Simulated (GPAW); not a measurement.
A run of GPAW 26.7.0:

The input run.py:

```python
from ase import Atoms
from ase.eos import EquationOfState
from ase.io import Trajectory
from ase.units import GPa
from gpaw import GPAW, PW

atoms = Atoms(['Ir', 'Al'],
              cell=[[2.99455485, 0.0, 0.0],
                    [0.0, 2.99455485, 0.0],
                    [0.0, 0.0, 2.99455485]],
              scaled_positions=[[0.5, 0.5, 0.5],
                                [0.0, 0.0, 0.0]],
              pbc=True)

traj = Trajectory('eos.traj', 'w')
volumes, energies = [], []
for x in [0.94, 0.96, 0.98, 1.0, 1.02, 1.04, 1.06]:
    a = atoms.copy()
    a.set_cell(atoms.cell * x**(1 / 3), scale_atoms=True)
    calc = GPAW(mode=PW(600),
                xc='MGGA_X_R2SCAN+MGGA_C_R2SCAN',
                kpts={'size': (9, 9, 9), 'gamma': True},
                occupations={'name': 'fermi-dirac', 'width': 0.05},
                nbands=19,
                convergence={'density': 1e-05, 'energy': 1e-05},
                maxiter=150,
                txt=f'eos-{x:.2f}.txt')
    a.calc = calc
    energies.append(a.get_potential_energy(force_consistent=True))
    volumes.append(a.get_volume())
    p = -a.get_stress()[:3].mean() / GPa
    calc.write(f'eos-{x:.2f}.gpw')
    traj.write(a)
    print(f'{x:.2f} {volumes[-1]:10.4f} A^3 {energies[-1]:14.6f} eV {p:9.3f} GPa', flush=True)

v0, e0, B = EquationOfState(volumes, energies, eos='birchmurnaghan').fit()
print(f'V0 = {v0:.4f} A^3, E0 = {e0:.6f} eV, B0 = {B / GPa:.2f} GPa')
```

Potentials or basis: GPAW PAW data sets (gpaw-data 1.2.1), pw.

Run with:

```console
$ OMP_NUM_THREADS=1 python run.py
```

Hardware: 1 thread of Arm Neoverse V2 (shared host).

Problem. Estimate the wall time of this run.

Solution. It took 3.8 min on 1 thread of Arm Neoverse V2, on a shared host, peak memory 1 GiB. Counts: scf iterations 73, plane waves 861, bands 19, k points 35.
